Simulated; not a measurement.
Here is an input file for LuPd3, space group Pm-3m. Write the same calculation for the Python package.

```yaml
crystal:
  lattice:
    bravais: cubic
    a: 4.029
  space_group: 221
  atoms:
    - { symbol: Lu, position: [0.0, 0.0, 0.0] }
    - { symbol: Pd, position: [0.0, 0.5, 0.5] }
basis:
  ecutwfc: 421.77648681281397
kpoints:
  mp_grid:
    grid: [11, 11, 11]
hamiltonian:
  xc: pbesol
  pseudopotentials:
    kind: paw
scf:
  occupations:
    method: fermi_dirac
elastic:
  mode: relaxed_ion
```

The script, `elastic.py`:
```python
"""Elastic constants of LuPd3."""

import warnings

import dft as az
import numpy as np

XC = "pbesol"
FILLING = "fermi_dirac"
MESH = (11, 11, 11)

warnings.simplefilter("ignore", az.DeckWarning)

system = (
    az.Lattice.cubic(4.029)
    .space_group(221)
    .atom("Lu", [0.0, 0.0, 0.0])
    .atom("Pd", [0.0, 0.5, 0.5])
)

calc = (
    system.calculation()
    .pseudopotentials("paw")
    .basis(31 * az.Ry)
    .functional(XC)
    .occupations(FILLING)
    .kpoints(*MESH)
)
result = calc.elastic("relaxed_ion").run()
elastic = result.elastic

print("C_ij (GPa), Voigt order xx yy zz yz xz xy")
for row in elastic.c_gpa:
    print(" ".join(f"{value:8.1f}" for value in row))
print("smallest eigenvalue of C:", round(elastic.stability.min_eigenvalue_gpa, 1), "GPa; tensor positive definite:", elastic.stability.min_eigenvalue_gpa > 0)
# averaged moduli need a positive definite tensor
if elastic.stability.min_eigenvalue_gpa > 0:
    for name, value in elastic.moduli.to_plain().items():
        print(f"{name:14s} {value:9.3f}")
```

Output of `python elastic.py`:
```text
C_ij (GPa), Voigt order xx yy zz yz xz xy
   205.5    122.5    122.5     -0.0     -0.0     -0.0
   122.5    205.5    122.5     -0.0     -0.0     -0.0
   122.5    122.5    205.5     -0.0     -0.0     -0.0
     0.0     -0.0     -0.0     85.9      0.0     -0.0
     0.0      0.0      0.0      0.0     85.9      0.0
     0.0      0.0      0.0      0.0      0.0     85.9
smallest eigenvalue of C: 83.0 GPa; tensor positive definite: True
k_voigt_gpa      150.135
k_reuss_gpa      150.135
k_hill_gpa       150.135
g_voigt_gpa       68.164
g_reuss_gpa       60.160
g_hill_gpa        64.162
youngs_gpa       168.485
poisson            0.313
```

Caveats:
- The run is spin-unpolarised.
- The cell isn't relaxed first, so the values belong to this volume.
- A positive definite tensor excludes instabilities under uniform strain alone; phonons elsewhere in the zone can still be imaginary.
- The starting cell is as deposited in a crystallographic database; the results hold for this polymorph, which needn't be the stable one.
- Shear constants of a metal converge slowly with the k-point mesh and can be wrong in sign on a coarse one; the constants belong to the cell that was strained.
- The whole script took 4.8 min on 1 thread of Arm Neoverse V2, on a shared host, peak memory 0.79 GiB.

(A comment or docstring line of the script was reworded after the run, the code is as it ran; lines on the test bed's own set-up are left out of the output.)
